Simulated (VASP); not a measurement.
# AlAs, electron localisation function: which settings are enough?

AlAs, F-43m (no. 216), 2 atoms in the cell. PBE, electron localisation function; PAW potentials As, Al (PBE set). VASP 6.6.1.

Wanted: ELF midway between neighbours within 0.01; largest ELF farther than 0.7 Å from a nucleus within 0.02.

ELF midway between neighbours: taken midway between the nearest atoms of each pair of elements, bonded or not: As-Al (2.45 Å), As-As (4.00 Å), Al-Al (4.00 Å). Largest ELF farther than 0.7 Å from a nucleus: the largest value farther than 0.7 Å from every nucleus, which can lie in a semicore shell.

POSCAR:
```
AlAs
1.0
    0.0000000000      2.8304000000      2.8304000000
    2.8304000000      0.0000000000      2.8304000000
    2.8304000000      2.8304000000      0.0000000000
As Al
1 1
Direct
    0.7500000000      0.7500000000      0.7500000000
    0.0000000000      0.0000000000      0.0000000000
```

The series start from Cutoff ENCUT (eV): 500; k mesh: 6 × 6 × 6; PREC: Accurate; SCF threshold EDIFF (eV): 1e-6; LREAL: no. Each series keeps the choices made before it, and each single choice may use up half of a tolerance.

## Cutoff ENCUT (eV)

| Cutoff ENCUT (eV) | ELF midway between neighbours, largest deviation | Largest ELF farther than 0.7 Å from a nucleus | SCF iterations | Time (s) |
|---|---|---|---|---|
| 250 | 0.003 | 0.928 | 12 | 2.3 |
| 300 | 0.001 | 0.929 | 12 | 2.3 |
| 350 | 0.002 | 0.930 | 12 | 2.6 |
| 400 | 0.002 | 0.929 | 12 | 3.6 |
| 500 | 0.010 | 0.929 | 12 | 3.6 |
| 600 | 0.002 | 0.930 | 12 | 4.1 |
| 750 (reference) | 0.000 | 0.929 | 12 | 5.8 |

Chosen: 600, the loosest value from which every tighter one stays within half of the tolerance.

## k mesh

| k mesh | ELF midway between neighbours, largest deviation | Largest ELF farther than 0.7 Å from a nucleus | SCF iterations | Time (s) |
|---|---|---|---|---|
| 3 × 3 × 3 | 0.029 | 0.940 | 12 | 2.5 |
| 4 × 4 × 4 | 0.011 | 0.933 | 12 | 3.0 |
| 5 × 5 × 5 | 0.004 | 0.931 | 12 | 3.2 |
| 6 × 6 × 6 | 0.002 | 0.930 | 12 | 4.1 |
| 7 × 7 × 7 | 0.001 | 0.929 | 12 | 4.7 |
| 9 × 9 × 9 | 0.000 | 0.929 | 12 | 6.1 |
| 12 × 12 × 12 (reference) | 0.000 | 0.929 | 12 | 11 |

Chosen: 5 × 5 × 5.

## PREC

| PREC | ELF midway between neighbours, largest deviation | Largest ELF farther than 0.7 Å from a nucleus | SCF iterations | Time (s) |
|---|---|---|---|---|
| Normal | 0.000 | 0.931 | 12 | 2.3 |
| Accurate (reference) | 0.000 | 0.931 | 12 | 3.2 |

Chosen: Normal.

## SCF threshold EDIFF (eV)

| SCF threshold EDIFF (eV) | ELF midway between neighbours, largest deviation | Largest ELF farther than 0.7 Å from a nucleus | SCF iterations | Time (s) |
|---|---|---|---|---|
| 0.001 | 0.000 | 0.931 | 9 | 1.9 |
| 0.0001 | 0.000 | 0.931 | 11 | 2.1 |
| 1e-5 | 0.000 | 0.931 | 11 | 2.3 |
| 1e-6 | 0.000 | 0.931 | 12 | 2.3 |
| 1e-7 (reference) | 0.000 | 0.931 | 14 | 2.6 |

Chosen: 0.001.

## LREAL

| LREAL | ELF midway between neighbours, largest deviation | Largest ELF farther than 0.7 Å from a nucleus | SCF iterations | Time (s) |
|---|---|---|---|---|
| no | 0.000 | 0.931 | 9 | 1.9 |
| Auto | 0.000 | 0.931 | 9 | 2.1 |

Chosen: no; no other choice that stays within half of the tolerance saves 30 % of the time.

## All choices together

| Input | ELF midway between neighbours, largest deviation | Largest ELF farther than 0.7 Å from a nucleus | Time (s) |
|---|---|---|---|
| program defaults, k points 0.5 per Å apart (naive) | 0.008 | 0.932 | 0.8 |
| chosen settings | 0.006 | 0.931 | 1.9 |
| reference settings throughout | 0.000 | 0.928 | 19 |

The tolerance is met.

Values of the reference run: ELF midway between neighbours: 0.9271, 0.2729, 0.6078.

## The input

INCAR:
```
ALGO     = Normal         # electronic algorithm
EDIFF    = 0.001          # SCF threshold, eV
ENCUT    = 600            # plane-wave cutoff, eV
GGA      = PE             # functional
ISMEAR   = 0              # smearing method
LASPH    = True           # aspherical terms in the spheres
LCHARG   = False          # write CHGCAR
LELF     = True           # ELF
LREAL    = False          # projectors in reciprocal space
LWAVE    = False          # write WAVECAR
NBANDS   = 11             # bands
NELM     = 120            # most SCF steps
NPAR     = 1            
PREC     = Normal         # precision mode
SIGMA    = 0.02           # smearing width, eV
```

KPOINTS:
```
Automatic mesh
0
Gamma
  5 5 5
  0 0 0
```

Commands:
```
cat potpaw_PBE.64/As/POTCAR potpaw_PBE.64/Al/POTCAR > POTCAR
mpirun -np 2 vasp_std > vasp.out
```

The naive input happens to agree within the tolerance here, in 0.8 s.

Limits: part of the scatter with the cutoff comes from the FFT grid, which does or doesn't hold the point half way.

The chosen input took VASP 6.6.1 1.9 s on 2 cores (Intel Xeon Platinum 8375C @ 2.90GHz (Ice Lake)), a shared host.

## An input that fails: ELF asked with k-point parallelism

VASP's message: ELF: KPAR>1 not implemented, sorry.

Changes against the starting input:
```
+ KPAR = 2
```
